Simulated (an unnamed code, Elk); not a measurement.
**TiRu: levels with and without spin–orbit coupling**

```yaml
crystal:
  lattice:
    - [3.06700, 0.00000, 0.00000]
    - [0.00000, 3.06700, 0.00000]
    - [0.00000, 0.00000, 3.06700]
  atoms:
    - { symbol: Ti, position: [0.50000, 0.50000, 0.50000] }
    - { symbol: Ru, position: [0.00000, 0.00000, 0.00000] }
```

Atom numbers follow the list: Ti1, Ru2.

The cell is COD entry 1527977, as deposited and not checked against the literature; nothing was relaxed.

Methods: DFT, PBE, all-electron APW+lo, Dirac cores, scalar-relativistic bands (Elk 11.2.3 with local patches); DFT, PBE, all-electron APW+lo, Dirac cores, scalar-relativistic bands with second-variational spin-orbit coupling (Elk 11.2.3 with local patches).

Sampling and basis: a Γ-centred 11×11×11 k mesh, Fermi–Dirac smearing of 0.0816 eV, R·Kmax = 8 on the mean sphere radius, lmax = 10, no spin polarisation; the unnamed code's LAPW agrees with Elk's plain run of this crystal in finding no gap (where the two part, Elk's levels and gaps are left out).

Levels between -8 and 5 eV, each run counted from its own valence-band top where it has a gap, else its Fermi level. Scalar levels are listed once for both spins; with the coupling every spinor state is counted. Levels near the edges of the range can cross them.

Problem. At Γ (0.000, 0.000, 0.000) the scalar-relativistic levels are -7.22, -4.95 (×2), -1.50 (×3), 1.51 (×2), 3.23 (×3). What are they with spin–orbit coupling?

Solution. -7.22 (×2), -4.95 (×4), -1.56 (×4), -1.39 (×2), 1.51 (×4), 3.20 (×4), 3.30 (×2).

Problem. At X (0.000, 0.500, 0.000) the scalar-relativistic levels are -4.35, -3.39, -3.15, -1.75 (×2), -0.91, -0.54, 0.66 (×2), 1.88, 1.91, 3.66. What are they with spin–orbit coupling?

Solution. -4.35 (×2), -3.41 (×2), -3.15 (×2), -1.82 (×2), -1.69 (×2), -0.91 (×2), -0.54 (×2), 0.63 (×2), 0.69 (×2), 1.88 (×2), 1.91 (×2), 3.66 (×2).

Problem. At R (0.500, 0.500, 0.500) the scalar-relativistic levels are -3.47 (×3), -1.44 (×3), 0.57 (×2), 2.91 (×2). What are they with spin–orbit coupling?

Solution. -3.51 (×4), -3.41 (×2), -1.57 (×2), -1.37 (×4), 0.57 (×4), 2.91 (×4).

Wall times with 2 atoms in the input: unnamed code, 43 s on one thread of Arm Neoverse V1. Time covers all that its run computed. Some hosts were shared, and the unnamed code was a development build.
